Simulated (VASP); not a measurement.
Wanted: the native input for a VASP 6.6.1 run.

```yaml
Task: relaxation of cell and atoms
Functional: r2SCAN
Potentials_or_basis: VASP PAW PBE potentials, release 64 (Ta_pv, Ag, O)
Cutoff: 600 eV
k_mesh: 6 × 6 × 6
Occupations: gaussian, width 0.03 eV
Spin: no spin polarisation
Further_INCAR_settings: ALGO = Normal; EDIFF = 1e-06; IBRION = 2; EDIFFG = -0.01; NSW = 90; ISIF = 3
```

The structure of TaAgO3 lies in POSCAR:

```
TaAgO3
1.0
    2.7640500000      1.5958250116      4.5719666667
   -2.7640500000      1.5958250116      4.5719666667
    0.0000000000     -3.1916500231      4.5719666667
Ta Ag O
2 2 6
Direct
    0.0000000000      0.0000000000      0.0000000000
    0.5000000000      0.5000000000      0.5000000000
    0.2492000000      0.2492000000      0.2492000000
    0.7492000000      0.7492000000      0.7492000000
    0.8108000000      0.7009000000      0.2413000000
    0.2413000000      0.8108000000      0.7009000000
    0.7009000000      0.2413000000      0.8108000000
    0.7413000000      0.2009000000      0.3108000000
    0.2009000000      0.3108000000      0.7413000000
    0.3108000000      0.7413000000      0.2009000000
```

The input as run:

INCAR

```
ALGO = Normal
EDIFF = 1E-6
EDIFFG = -0.01
ENCUT = 600
IBRION = 2
ISIF = 3
ISMEAR = 0
KPAR = 4
LASPH = True
LCHARG = False
LMIXTAU = True
LREAL = False
LWAVE = False
METAGGA = R2SCAN
NELM = 80
NSW = 90
PREC = Accurate
SIGMA = 0.03
```

KPOINTS

```
k-points
0
Gamma
  6 6 6
```

Potentials or basis: VASP PAW PBE potentials, release 64 (Ta_pv, Ag, O).

Run with:

```console
$ cat potpaw_PBE.64/Ta_pv/POTCAR potpaw_PBE.64/Ag/POTCAR potpaw_PBE.64/O/POTCAR > POTCAR
$ mpirun -np 4 vasp_std > vasp.out
```

It gave:

```
Relaxed volume                         : 12.14 Å³/atom
Relaxed cell                           : a = 5.595 Å, b = 5.595 Å, c = 5.595 Å, α = 59.14°, β = 59.14°, γ = 59.14°
Space group after relaxing (to 0.05 Å) : R-3c (No. 167)
Energy gained by relaxing              : 12.0 meV/atom
Ionic steps                            : 15
Pressure after relaxing                : 0.0 GPa
Largest force after relaxing           : 0.007 eV/Å
Band gap on the k mesh                 : 2.23 eV, indirect (least direct gap 2.32 eV)
```

Caveat: the PAW data sets were made with another functional, which shifts forces and pressure a little; spin-orbit coupling is left out, which moves the levels of the heavy elements.

It took 40 min on 4 MPI ranks on Intel(R) Xeon(R) Platinum 8259CL CPU @ 2.50GHz (Skylake/Cascade Lake), on a shared host, peak memory 0.5 GiB a rank.
